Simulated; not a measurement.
Input and command of a calculation (plane waves; scalar-relativistic PAW potentials unless the input names others):

```yaml
crystal:
  lattice:
    - [3.8927720219, 0.0, 0.0]
    - [-1.9463860109, 3.3712394621, 0.0]
    - [0.0, 0.0, 5.5277298128]
  atoms:
    - { symbol: Sn, position: [0.3333333333, 0.6666666667, 0.25] }
    - { symbol: Sn, position: [0.6666666667, 0.3333333333, 0.75] }
    - { symbol: Ir, position: [0.0, 0.0, 0.0] }
    - { symbol: Ir, position: [0.0, 0.0, 0.5] }
basis:
  ecutwfc: 420
kpoints:
  mp_grid: { grid: [12, 12, 8] }
hamiltonian:
  xc: pbe
scf:
  occupations: { method: gaussian, width: 0.1 }
  max_iter: 3
output:
  forces: true
  eigenvalues: true
  stress: true
relax:
  adjacent_minimum: "off"
  f_tol: 0.01
  max_steps: 30
  cell: { stress_tol: 0.1, fix: [volume] }
```

```bash
dft run input.yaml --threads 1 --pin off --max-ram 2560MiB --backend cpu --events-out ev --progress --plain --runs-dir out
```

Abridged log:
```
Basis set: ecut = 420 eV, 1459 PW (Γ), exchange–correlation on 54×54×80 points (8 copies of the dense FFT grid, shifted against one another)
Bands: 38, of which v1, the nominal top of the filled ones, is band 31 counted from 1 (30 counted from 0)
Symmetry: 24 space group operations
k-points: 95 of 1152
SCF iter   1: F=—  HF=-35919.485672 eV  |F-HF|=—  |Δ(HF+E_count)|=         —  Δρ=3.86e-3  dr2=8.55e-3  ethr=1.77e-3  ⟨swp⟩=4.8  Hψ=33256  notcnv=0
SCF iter   2: F=—  HF=-35919.484795 eV  |F-HF|=—  |Δ(HF+E_count)|=   8.77e-4  Δρ=2.08e-3  dr2=2.66e-3  ethr=1.38e-5  ⟨swp⟩=3.3  Hψ=17507  notcnv=0
SCF iter   3: F=—  HF=-35919.484492 eV  |F-HF|=—  |Δ(HF+E_count)|=   3.03e-4  Δρ=2.67e-4  dr2=7.22e-5  ethr=4.29e-6  ⟨swp⟩=3.3  Hψ=18231  notcnv=0
```

Task: Find the fault.

Result: The fault is too few SCF iterations (scf.max_iter: not typed → 3, the first being the value of the sound run). Setting it back cures it. The log, from which this was withheld above, says: «Error: did not converge after 3 iterations: dr2 = 7.22e-5 (threshold 1.00e-7), under the density mixer `msr1`, which `scf.mixing.algorithm: auto` chose by the deck's other keys (type `scf.mixing.algorithm: msr1` to keep it); raise `scf.max_iter`, which need not help a stalled SCF, or adjust the mixing (`scf.mixing`) or, under a smearing, its width (`scf.occupations.width` …» The run stopped without converging. A reference run from the same start on usual settings converged, and the end of its own relaxation has pressure 18.10 GPa, largest force 0.000 eV/Å, no gap on the mesh (its cell was held, or driven to that pressure on purpose).

The run took 5.8 s on 1 thread of Intel(R) Xeon(R) 6975P-C (Granite Rapids) (shared host), peak memory 0.5 GiB.